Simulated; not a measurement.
# Notes on Cr3Os

```
Cr Os
1.0
     4.72815    0.00000    0.00000
     0.00000    4.72815    0.00000
     0.00000    0.00000    4.72815
Cr Os
6 2
Direct
  0.25000 0.00000 0.50000
  0.50000 0.75000 0.00000
  0.75000 0.00000 0.50000
  0.50000 0.25000 0.00000
  0.00000 0.50000 0.75000
  0.00000 0.50000 0.25000
  0.00000 0.00000 0.00000
  0.50000 0.50000 0.50000
```

Single point with PBE, no spin polarisation. Cutoff 420 eV, PAW datasets, 7×7×7 Γ-centred k mesh, fermi-dirac filling (width 0.1 eV).

Is it stable against the elements?

0.06 eV an atom against the elements' usual phases (free molecules for gases, crystals otherwise, with no correction for O₂ or N₂), so at this geometry it isn't bound against them. Relaxing would lower it.

Metal or insulator?

It is a metal, with about 10 states/eV a cell as the mean within 0.25 eV of the Fermi level, mostly Cr d (81 %) and Os d (14 %).

Is the cell too large or too small?

The pressure is -13.6 GPa (compression positive), so with the atoms held at these fractions the cell would first shrink.

What do density and ELF say about some of the short contacts?

Cr–Cr at 2.36 Å: least valence density 0.45 e/Å³ and ELF 0.27 there. Cr–Os at 2.64 Å: least valence density 0.39 e/Å³ and ELF 0.33 there. These are pseudo-fields; inside the PAW spheres they differ from the all-electron ones.

Are the atoms at rest?

The forces vanish by the symmetry of the sites.

Origin: a database entry at a rescaled volume. Caveats: no spin polarisation, so a magnetic state may lie lower; atoms or cell far from equilibrium.

Run time: the run behind this (8 atoms in its input) took 69 s (wall time) on one thread (processor not recorded). The program was a development build.
